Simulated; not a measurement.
S on an O site in Al2O3

Level of theory: PBEsol, no spin polarisation, scalar-relativistic; plane waves to 420 eV (PAW set soft_2), k-mesh 2×2×2 shifted by half a step.

The relaxed host crystal (Kohn–Sham gap 6.03 eV):

```
Al O
1.0
     2.38693    1.37810    4.33829
    -2.38693    1.37810    4.33829
     0.00000   -2.75619    4.33829
Al O
4 6
Direct
  0.14792 0.14792 0.14792
  0.35208 0.35208 0.35208
  0.64792 0.64792 0.64792
  0.85208 0.85208 0.85208
  0.94414 0.55586 0.25000
  0.44414 0.75000 0.05586
  0.55586 0.25000 0.94414
  0.25000 0.94414 0.55586
  0.75000 0.05586 0.44414
  0.05586 0.44414 0.75000
```

Supercell of 40 atoms, rows of the matrix [[-1,1,1],[1,-1,1],[1,1,-1]] times the cell vectors; S on an O site at (0.944, 0.556, 0.250) in fractions of the cell above. Atoms are relaxed at the host's cell.

Distances from the S atom (Å), by shell of the perfect crystal:

```
shell  perfect crystal  relaxed, charge 0
 2 Al             1.86               2.08
 2 Al             1.97               2.16
  2 O             2.53               2.68
  2 O             2.62               2.72
```

| charge | gap of the cell on the mesh (eV) | carriers |
| --- | --- | --- |
| 0 | 6.10 | none in the bands |

On this mesh the host's own supercell has a gap of 7.12 eV.

Formation energy of the neutral defect: 6.80 eV, taking atoms from and to the elements' standard states (no corrections for gases), so it belongs to those chemical potentials alone.

Relaxed cell at charge 0:

```
Al2O3 S_O charge 0
1.0
    -4.7739   -2.7562    4.3383
     4.7739   -2.7562    4.3383
     0.0000    5.5124    4.3383
Al S O
16 1 23
Direct
  0.1418 0.1469 0.1590
  0.6476 0.6495 0.1445
  0.6500 0.1498 0.6455
  0.1351 0.6466 0.6441
  0.3505 0.3524 0.3555
  0.8531 0.8582 0.3410
  0.8502 0.3500 0.8545
  0.3534 0.8649 0.8559
  0.6835 0.6555 0.6295
  0.1411 0.1485 0.6429
  0.1485 0.6473 0.1446
  0.6457 0.1489 0.1516
  0.8515 0.8589 0.8571
  0.3445 0.3165 0.8705
  0.3527 0.8515 0.3554
  0.8511 0.3543 0.3484
  0.4165 0.5835 0.7500
  0.9024 0.0976 0.7500
  0.9021 0.5986 0.2484
  0.4014 0.0979 0.2516
  0.4004 0.2383 0.5984
  0.9080 0.7609 0.5877
  0.9003 0.2502 0.0991
  0.4026 0.7559 0.1019
  0.6028 0.7555 0.3969
  0.0936 0.2505 0.4029
  0.0920 0.7539 0.9042
  0.5986 0.2404 0.9065
  0.7596 0.4014 0.5935
  0.2461 0.9080 0.5958
  0.2445 0.3972 0.1031
  0.7495 0.9064 0.0971
  0.2441 0.5974 0.3981
  0.7498 0.0997 0.4009
  0.7617 0.5996 0.9016
  0.2391 0.0920 0.9123
  0.5944 0.4056 0.2500
  0.0964 0.9036 0.2500
  0.0906 0.3966 0.7501
  0.6034 0.9094 0.7499
```

Caveats: semilocal functionals make gaps too small, which shifts levels too; small supercell, so energies and levels can be off by tenths of an eV; the atoms kept the symmetry of the start, so a distorted state could lie lower.

Timing: 4 of the runs behind this (inputs of 10 to 40 atoms) took 1.4 to 23 s of wall time each, on 8 threads of Arm Neoverse V1. For example: PBEsol single point (40 atoms), 1.4 s; PBEsol cell relaxation (10 atoms), 8.8 s; PBEsol relaxation (40 atoms), 23 s. Launch command: `dft run input.yaml --threads 8 --pin off --max-ram 16384MiB --backend cpu --events-out ev --progress --plain --runs-dir out`. Each time covers all that its run computed. The machines were shared, so the times are rough. The program was a development build.
